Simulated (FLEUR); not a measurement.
Here is a FLEUR MaX-R8.1 (later development tree) calculation.

Contents of inp.xml:

```xml
<?xml version="1.0" encoding="UTF-8" standalone="no"?>
<fleurInput fleurInputVersion="0.39">
   <comment>
      HfPbO3                                                                                              
   </comment>
   <calculationSetup>
      <cutoffs Kmax="5.18" Gmax="16.1" GmaxXC="16.1" numbands="0"/>
      <scfLoop itmax="60" minDistance="0.00001" maxIterBroyd="15" imix="Anderson" alpha="0.05" precondParam="0.0" spinf="2.0" sdNocoIR="T"/>
      <coreElectrons ctail="T" frcor="F" kcrel="0" coretail_lmax="0"/>
      <xcFunctional name="vwn" relativisticCorrections="F"/>
      <magnetism jspins="1"/>
      <soc l_soc="F" theta="0.0" phi="0.0" spav="F"/>
      <expertModes spex="0" secvar="F"/>
      <geometryOptimization l_f="F" forcealpha="1.0" forcemix="BFGS" epsdisp="0.00001" epsforce="0.00001"/>
      <ldaU l_linMix="F" mixParam="0.05" spinf="1.0"/>
   </calculationSetup>
   <cell>
      <bzIntegration valenceElectrons="64.0" mode="hist" fermiSmearingEnergy="0.00183747">
         <kPointListSelection listName="default-1"/>
         <!-- k-points included here -->
         <xi:include xmlns:xi="http://www.w3.org/2001/XInclude" href="kpts.xml"> </xi:include>
      </bzIntegration>
      <!-- symmetry operations included here -->
      <xi:include xmlns:xi="http://www.w3.org/2001/XInclude" href="sym.xml"> </xi:include>
      <bulkLattice scale="1.0">
         <bravaisMatrix>
            <row-1>    7.8527210059789319     0.0000000000000000     0.0000000000000000</row-1>
            <row-2>    0.0000000000000000     7.8527210059789319     0.0000000000000000</row-2>
            <row-3>    0.0000000000000000     0.0000000000000000     7.8527210059789319</row-3>
         </bravaisMatrix>
      </bulkLattice>
   </cell>
   <atomSpecies>
      <species name="Lead (Pb)" element="Pb" atomicNumber="82">
         <mtSphere radius="2.61" gridPoints="879" logIncrement="0.015"/>
         <atomicCutoffs lmax="10" lnonsphr="10"/>
         <electronConfig flipSpins="F">
            <coreConfig>(1s1/2) (2s1/2) (2p1/2) (2p3/2) (3s1/2) (3p1/2) (3p3/2) (4s1/2) (3d3/2) (3d5/2) (4p1/2) (4p3/2) (4d3/2) (4d5/2) (4f5/2) (4f7/2) (5s1/2)</coreConfig>
[... 19 lines left out ...]
         </electronConfig>
         <energyParameters s="6" p="6" d="5" f="4"/>
         <lo type="SCLO" l="0" n="5" eDeriv="0"/>
         <lo type="SCLO" l="1" n="5" eDeriv="0"/>
         <lo type="SCLO" l="2" n="5" eDeriv="2"/>
         <lo type="SCLO" l="3" n="4" eDeriv="2"/>
      </species>
      <species name="Oxygen (O)" element="O" atomicNumber="8">
         <mtSphere radius="1.39" gridPoints="461" logIncrement="0.023"/>
         <atomicCutoffs lmax="8" lnonsphr="8"/>
         <electronConfig flipSpins="F">
            <coreConfig>(1s1/2)</coreConfig>
            <valenceConfig>(2s1/2) (2p1/2) (2p3/2)</valenceConfig>
            <stateOccupation state="(2p1/2)" spinUp="0.666667" spinDown="0.666667"/>
            <stateOccupation state="(2p3/2)" spinUp="1.333333" spinDown="1.333333"/>
         </electronConfig>
         <energyParameters s="2" p="2" d="3" f="4"/>
         <lo type="SCLO" l="0" n="2" eDeriv="2"/>
         <lo type="SCLO" l="1" n="2" eDeriv="2"/>
         <lo type="SCLO" l="2" n="3" eDeriv="2"/>
      </species>
   </atomSpecies>
   <atomGroups>
      <atomGroup species="Lead (Pb)">
         <relPos label="                   1">.0000000000 .0000000000 .0000000000</relPos>
         <force calculate="T" relaxXYZ="TTT"/>
      </atomGroup>
      <atomGroup species="Hafnium (Hf)">
         <relPos label="                   2">1.000/2.000 1.000/2.000 1.000/2.000</relPos>
         <force calculate="T" relaxXYZ="TTT"/>
      </atomGroup>
      <atomGroup species="Oxygen (O)">
         <relPos label="                   3">1.000/2.000 1.000/2.000 .0000000000</relPos>
         <relPos label="                   4">1.000/2.000 .0000000000 1.000/2.000</relPos>
         <relPos label="                   5">.0000000000 1.000/2.000 1.000/2.000</relPos>
         <force calculate="T" relaxXYZ="TTT"/>
      </atomGroup>
   </atomGroups>
   <output dos="F" band="F" slice="F">
      <checks vchk="F" cdinf="F"/>
      <bandDOS minEnergy="-.5*Htr" maxEnergy="0.5*Htr" sigma="0.015" storeEVData="T"/>
      <vacuumDOS vacdos="F" integ="F" star="F" nstars="0" locx1="0.0" locy1="0.0" locx2="0.0" locy2="0.0" nstm="0" tworkf="0.0"/>
      <unfoldingBand unfoldBand="F" supercellX="1" supercellY="1" supercellZ="1"/>
      <plotting iplot="0" polar="F">
         <plot TwoD="T" vec1="  1.0  0.0  0.0" vec2="  0.0  1.0  0.0" vec3="  0.0  0.0  1.0" zero="  0.0  0.0  0.0" file="plot"/>
      </plotting>
      <chargeDensitySlicing numkpt="0" minEigenval="0.0" maxEigenval="0.0" nnne="0" pallst="F"/>
      <specialOutput eonly="F"/>
      <moessbauerParams electricFieldGradient="T" isomerShift="T" coreHyperfine="T" valenceHyperfine="T"/>
      <magneticCircularDichroism mcd="F" energyLo="-10.0" energyUp="0.0"/>
   </output>
  <!-- We include the file relax.xml here to enable relaxations (see documentation) -->
  <xi:include xmlns:xi="http://www.w3.org/2001/XInclude" href="relax.xml"> <xi:fallback/> </xi:include>
</fleurInput>
```

File crystal.txt:

```
HfPbO3
&input cartesian=F /
4.1554810000  0.0000000000  0.0000000000
0.0000000000  4.1554810000  0.0000000000
0.0000000000  0.0000000000  4.1554810000
1.8897261246
1.0 1.0 1.0

5
82 0.0000000000  0.0000000000  0.0000000000
72 0.5000000000  0.5000000000  0.5000000000
8 0.5000000000  0.5000000000  0.0000000000
8 0.5000000000  0.0000000000  0.5000000000
8 0.0000000000  0.5000000000  0.5000000000

&kpt div1=7 div2=7 div3=7 gamma=T /
```

Contents of inp.xml (bands):

```
<?xml version="1.0" encoding="UTF-8" standalone="no"?>
<fleurInput fleurInputVersion="0.39">
   <comment>
      HfPbO3                                                                                              
   </comment>
   <calculationSetup>
      <cutoffs Kmax="5.18" Gmax="16.1" GmaxXC="16.1" numbands="0"/>
      <scfLoop itmax="60" minDistance="0.00001" maxIterBroyd="15" imix="Anderson" alpha="0.05" precondParam="0.0" spinf="2.0" sdNocoIR="T"/>
      <coreElectrons ctail="T" frcor="F" kcrel="0" coretail_lmax="0"/>
      <xcFunctional name="vwn" relativisticCorrections="F"/>
      <magnetism jspins="1"/>
      <soc l_soc="F" theta="0.0" phi="0.0" spav="F"/>
      <expertModes spex="0" secvar="F"/>
      <geometryOptimization l_f="F" forcealpha="1.0" forcemix="BFGS" epsdisp="0.00001" epsforce="0.00001"/>
      <ldaU l_linMix="F" mixParam="0.05" spinf="1.0"/>
   </calculationSetup>
   <cell>
      <bzIntegration valenceElectrons="64.0" mode="hist" fermiSmearingEnergy="0.00183747">
         <kPointListSelection listName="path-1"/>
         <!-- k-points included here -->
         <xi:include xmlns:xi="http://www.w3.org/2001/XInclude" href="kpts.xml"> </xi:include>
      </bzIntegration>
      <!-- symmetry operations included here -->
      <xi:include xmlns:xi="http://www.w3.org/2001/XInclude" href="sym.xml"> </xi:include>
      <bulkLattice scale="1.0">
         <bravaisMatrix>
            <row-1>    7.8527210059789319     0.0000000000000000     0.0000000000000000</row-1>
            <row-2>    0.0000000000000000     7.8527210059789319     0.0000000000000000</row-2>
            <row-3>    0.0000000000000000     0.0000000000000000     7.8527210059789319</row-3>
         </bravaisMatrix>
      </bulkLattice>
   </cell>
   <atomSpecies>
      <species name="Lead (Pb)" element="Pb" atomicNumber="82">
         <mtSphere radius="2.61" gridPoints="879" logIncrement="0.015"/>
         <atomicCutoffs lmax="10" lnonsphr="10"/>
         <electronConfig flipSpins="F">
            <coreConfig>(1s1/2) (2s1/2) (2p1/2) (2p3/2) (3s1/2) (3p1/2) (3p3/2) (4s1/2) (3d3/2) (3d5/2) (4p1/2) (4p3/2) (4d3/2) (4d5/2) (4f5/2) (4f7/2) (5s1/2)</coreConfig>
[... 19 lines left out ...]
         </electronConfig>
         <energyParameters s="6" p="6" d="5" f="4"/>
         <lo type="SCLO" l="0" n="5" eDeriv="0"/>
         <lo type="SCLO" l="1" n="5" eDeriv="0"/>
         <lo type="SCLO" l="2" n="5" eDeriv="2"/>
         <lo type="SCLO" l="3" n="4" eDeriv="2"/>
      </species>
      <species name="Oxygen (O)" element="O" atomicNumber="8">
         <mtSphere radius="1.39" gridPoints="461" logIncrement="0.023"/>
         <atomicCutoffs lmax="8" lnonsphr="8"/>
         <electronConfig flipSpins="F">
            <coreConfig>(1s1/2)</coreConfig>
            <valenceConfig>(2s1/2) (2p1/2) (2p3/2)</valenceConfig>
            <stateOccupation state="(2p1/2)" spinUp="0.666667" spinDown="0.666667"/>
            <stateOccupation state="(2p3/2)" spinUp="1.333333" spinDown="1.333333"/>
         </electronConfig>
         <energyParameters s="2" p="2" d="3" f="4"/>
         <lo type="SCLO" l="0" n="2" eDeriv="2"/>
         <lo type="SCLO" l="1" n="2" eDeriv="2"/>
         <lo type="SCLO" l="2" n="3" eDeriv="2"/>
      </species>
   </atomSpecies>
   <atomGroups>
      <atomGroup species="Lead (Pb)">
         <relPos label="                   1">.0000000000 .0000000000 .0000000000</relPos>
         <force calculate="T" relaxXYZ="TTT"/>
      </atomGroup>
      <atomGroup species="Hafnium (Hf)">
         <relPos label="                   2">1.000/2.000 1.000/2.000 1.000/2.000</relPos>
         <force calculate="T" relaxXYZ="TTT"/>
      </atomGroup>
      <atomGroup species="Oxygen (O)">
         <relPos label="                   3">1.000/2.000 1.000/2.000 .0000000000</relPos>
         <relPos label="                   4">1.000/2.000 .0000000000 1.000/2.000</relPos>
         <relPos label="                   5">.0000000000 1.000/2.000 1.000/2.000</relPos>
         <force calculate="T" relaxXYZ="TTT"/>
      </atomGroup>
   </atomGroups>
   <output dos="F" band="T" slice="F">
      <checks vchk="F" cdinf="F"/>
      <bandDOS minEnergy="-.5*Htr" maxEnergy="0.5*Htr" sigma="0.015" storeEVData="T"/>
      <vacuumDOS vacdos="F" integ="F" star="F" nstars="0" locx1="0.0" locy1="0.0" locx2="0.0" locy2="0.0" nstm="0" tworkf="0.0"/>
      <unfoldingBand unfoldBand="F" supercellX="1" supercellY="1" supercellZ="1"/>
      <plotting iplot="0" polar="F">
         <plot TwoD="T" vec1="  1.0  0.0  0.0" vec2="  0.0  1.0  0.0" vec3="  0.0  0.0  1.0" zero="  0.0  0.0  0.0" file="plot"/>
      </plotting>
      <chargeDensitySlicing numkpt="0" minEigenval="0.0" maxEigenval="0.0" nnne="0" pallst="F"/>
      <specialOutput eonly="F"/>
      <moessbauerParams electricFieldGradient="T" isomerShift="T" coreHyperfine="T" valenceHyperfine="T"/>
      <magneticCircularDichroism mcd="F" energyLo="-10.0" energyUp="0.0"/>
   </output>
  <!-- We include the file relax.xml here to enable relaxations (see documentation) -->
  <xi:include xmlns:xi="http://www.w3.org/2001/XInclude" href="relax.xml"> <xi:fallback/> </xi:include>
</fleurInput>
```

Potentials or basis: all-electron, FLAPW.

Command:

```console
$ inpgen -f crystal.txt -profile fastHighL
$ # inp.xml edited to the form shown
$ fleur_MPI -warn_only
$ fleur_MPI -warn_only   # second run, on inp.xml (bands)
```

Q: What does it give for the band gap along the path?

A: 2.30 eV, indirect (least direct gap 2.36 eV).

Q: What does it give for the band gap on the k mesh?

A: 2.59 eV, indirect (least direct gap 2.73 eV).

Levels at the corners of the path, in eV from the valence-band top:
```csv
point,band 29,band 30,band 31,band 32,band 33,band 34,band 35,band 36
Γ,-0.95,-0.38,-0.38,-0.38,4.07,4.07,4.07,6.35
X,-1.19,-0.42,-0.42,-0.06,2.30,4.13,5.10,5.10
M,-2.05,-1.61,-0.97,0.00,4.25,4.38,4.38,6.39
Γ,-0.95,-0.38,-0.38,-0.38,4.07,4.07,4.07,6.35
R,-3.84,-0.02,-0.02,-0.02,5.63,5.63,5.63,7.86
X,-1.19,-0.42,-0.42,-0.06,2.30,4.13,5.10,5.10
M,-2.05,-1.61,-0.97,0.00,4.25,4.38,4.38,6.39
R,-3.84,-0.02,-0.02,-0.02,5.63,5.63,5.63,7.86
```

Caveat: spin-orbit coupling is left out, which as a rule narrows the gap of such compounds by several tenths of an eV; the mesh misses the band edges, which the band path finds closer together.

The LDA band structure behind this (5 atoms in its input) needed 6.2 min on one thread of Arm Neoverse V2. Launch command: `inpgen -f crystal.txt -profile fastHighL; fleur_MPI -warn_only; fleur_MPI -warn_only (bands)`. The host was shared, so the time is rough.
